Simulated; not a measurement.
The cell is the one relaxed in the Materials Project (mp-1271198), not relaxed further here; entries there can be hypothetical. The listed cell was then made from it by scaling, straining or moving an atom.

An input for Fe: DFT, PBE, PAW with the program's default frozen-core files, scalar-relativistic.

Command: `dft run input.yaml --threads 1 --pin off --max-ram 3072MiB --backend cpu --events-out ev --progress --plain --runs-dir out` The run took 2.3 min on 1 thread of Arm Neoverse V1, with other jobs on the host, peak memory 1.5 GiB.

```yaml
crystal:
  lattice:
    - [2.3429122888, 0.0, 0.0]
    - [1.1652183797, 2.2879137937, 0.0]
    - [0.0070399689, -0.0001561247, 4.2730867543]
  atoms:
    - { symbol: Fe, position: [0.86300463, 0.77051534, 0.7500009], spin: 3.0 }
    - { symbol: Fe, position: [0.13699537, 0.22948466, 0.2499991], spin: 3.0 }
magnetization:
  spin_polarized: true
kpoints:
  mp_grid: { grid: [19, 17, 10] }
scf:
  occupations: { method: fermi_dirac, width: 0.05 }
hamiltonian:
  xc: pbe
  pseudopotentials: { kind: paw }
output:
  forces: true
  stress: true
  eigenvalues: true
  efg: { contact_densities: true }
```

The results part of the log:

```
SCF 1 converged in 11 iterations: F = -8960.611684 eV  dr2 = 2.78e-9
  greatest PAW one-centre occupation: 1.002 electrons in one spin orbital (limit 2), on the Fe atom at site 1 (counted from 0), in its partial waves of l = 1
SCF converged after 11 iterations
Magnetization: 4.6735 μB (18.3367 up, 13.6633 down)
Absolute magnetization: 4.8515 μB (∫|ρ↑−ρ↓|, with the PAW one-centre terms)
Spin contamination: 0.0689 ħ² per cell (⟨S²⟩ above its minimum at these occupations)
Per-site moments (μB) at R_I (Å): [(2.3428972993012014, 0.96645131913), (2.3428972993012014, 0.96645131913)]
Free energy (F): -8960.611684 eV
Harris-Foulkes:  -8960.611684 eV  (|F-HF|=1.83e-9)
Internal energy: -8960.594353 eV  (E = F + TS)
E sigma→0 (E₀):  -8960.603018 eV
Entropy (-TS):   -0.017331 eV (-8.666 meV/atom)
Fermi energy:    18.519679 eV
--- Per-component energies (eV) ---
  E_band       = -426.056160
  E_kinetic    = 701.424231
  E_local      = -4165.288064  (includes V_loc(G=0)·N_el)
  E_nonlocal   = 438.987694
  E_hartree    = 1751.040144
  E_xc         = -235.648654
  E_vxc        = -303.438810  (∫ρ·V_xc dr)
  E_paw        = -2733.930167  (= ΣΔE_a)
  E_vpaw       = -599.818722  (= ΣTr[D̂ρ^β])
  E_aug_tail   = 0.001671  (compensation charges beyond the density's cutoff)
  E_ewald      = -4717.181208
  E_smearing   = -0.017331  (= −TS)
  E_closure    = 0.000000  (closes the sum)
  Σ components = -8960.611684   (vs F -8960.611684, Δ=0.00e0)
--- Forces (eV/Å), atoms counted from 1 ---
  atom   1  Fe    -0.03300982     0.03817992     0.00009020
  atom   2  Fe     0.03300982    -0.03817992    -0.00009020
  max |Σ_I F_I| component: 0.00e0 eV/Å
--- Stress (GPa, compression-positive) ---
       10.189898      -0.393617       0.075951
       -0.393629       4.954680      -0.001017
        0.075943      -0.001013       2.450134
  P = ⅓ Tr σ = 5.8649 GPa (58.649 kbar)
--- PAW observables at the nuclei: V_zz in 10²¹ V/m², potentials from the cell's mean, atoms counted from 1 ---
  atom   1  Fe V_zz =    -1.537590   η = 0.3356   by run symmetry: allowed
            electrostatic potential = -3212.977351 V   contact ρ = 100579.196915 e/Å³   contact ρ_s (e/Å³): all electrons -3.945510, valence +1.822942
  atom   2  Fe V_zz =    -1.537590   η = 0.3356   by run symmetry: allowed
            electrostatic potential = -3212.977351 V   contact ρ = 100579.196915 e/Å³   contact ρ_s (e/Å³): all electrons -3.945510, valence +1.822942
--- Band table (eV; the first three rows and the last of 3232) ---
  k-point 0 ↑: bands = ["-69.6761", "-69.6179", "-35.8740", "-35.5559", "-35.5216", "-35.4885", "-35.4167", "-35.4076", "9.8420", "13.4700", "15.5767", "15.5818", "16.3310", "16.5566", "16.8393", "16.8918", "17.4452", "17.6573", "17.7913", "18.1936", "24.3522", "37.6139", "40.5278"]
  k-point 1 ↑: bands = ["-69.6746", "-69.6193", "-35.8657", "-35.5559", "-35.5288", "-35.4900", "-35.4165", "-35.4078", "9.9331", "13.4379", "15.5753", "15.5772", "16.2990", "16.5983", "16.8115", "16.8663", "17.4818", "17.4880", "17.6787", "18.1548", "24.8456", "37.7139", "39.7986"]
  k-point 2 ↑: bands = ["-69.6705", "-69.6234", "-35.8413", "-35.5651", "-35.5401", "-35.4945", "-35.4158", "-35.4085", "10.2023", "13.3130", "15.5582", "15.5853", "16.2090", "16.6571", "16.7506", "16.8047", "16.8865", "17.5675", "17.7278", "18.0426", "26.0979", "37.8578", "38.2713"]
  k-point 1615 ↓: bands = ["-66.8049", "-66.7739", "-33.3189", "-33.2672", "-32.9633", "-32.8878", "-32.8215", "-32.7674", "15.1332", "15.6665", "15.8640", "17.4476", "18.3731", "18.6251", "18.9337", "20.5314", "20.7015", "20.9359", "21.8801", "24.4365", "28.4005", "29.0131", "32.6425"]
```
